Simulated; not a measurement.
# Straining CsI

Method: DFT PBEsol, scalar-relativistic, plane waves, PAW. Run with 420 eV cutoff, 4×4×4 k-mesh, Gaussian smearing of 0.02 eV, no spin polarisation.

Reference structure (relaxed):

```
Cs I
1.0
     3.81880    3.81880    0.00000
    -3.81880    3.81880    0.00000
     0.00000    0.00000    7.63759
Cs I
2 2
Direct
  0.00000 0.00000 0.00000
  0.50000 0.50000 0.50000
  0.50000 0.50000 0.00000
  0.00000 0.00000 0.50000
```

Deformation: uniaxial strain along c, with the lengths of a and b and the atoms relaxed and the angles held, all within the symmetry that the strain leaves. Energies are extrapolated to zero smearing. Stress is positive in compression, on the Cartesian axes of the cell above. Gaps are Kohn–Sham gaps over the whole zone.

Spin-orbit coupling is left out, which matters for the bands and energies of heavy elements.

```
strain (%)  ΔE (meV/atom) a (Å) b (Å) c (Å)  σxx (GPa)  σyy (GPa)  σzz (GPa) gap (eV)
      -3.0            4.5  5.417  5.417  7.408       0.00       0.00       0.93      3.91
      -2.0            1.9  5.412  5.412  7.485       0.00       0.00       0.58      3.91
      -1.0            0.5  5.407  5.407  7.561       0.00       0.00       0.27      3.91
      +0.0            0.0  5.401  5.401  7.638       0.01       0.01       0.01      3.91
      +1.0            0.4  5.397  5.397  7.714       0.00       0.00      -0.22      3.89
      +2.0              ?      ?      ?  7.790          ?          ?          ?         ?
      +3.0              ?      ?      ?  7.867          ?          ?          ?         ?
```

Problem. Fill in the row at +2.0 %.

Solution. ΔE 1.5 meV/atom; a 5.392 Å; b 5.392 Å; σxx 0.00 GPa; σyy 0.00 GPa; σzz -0.41 GPa; gap 3.87 eV.

Problem. Fill in the row at +3.0 %.

Solution. ΔE 3.2 meV/atom; a 5.386 Å; b 5.386 Å; σxx 0.00 GPa; σyy 0.00 GPa; σzz -0.57 GPa; gap 3.85 eV.

This rock-salt form isn't the usual stable structure of the compound.

Timing: 14 of the runs behind this (inputs of 4 atoms) took 5.9 to 39 s of wall time each (median 37 s), on one thread (processor not recorded). For example: PBEsol single point, 5.9 s; PBEsol cell relaxation (6 runs), 36 to 38 s each. Launch command of the longest: `dft run input.yaml --threads 1 --pin off --max-ram 1331MiB --backend cpu --events-out ev --progress --plain --runs-dir out`. This isn't a like-for-like benchmark. The program was a development build.
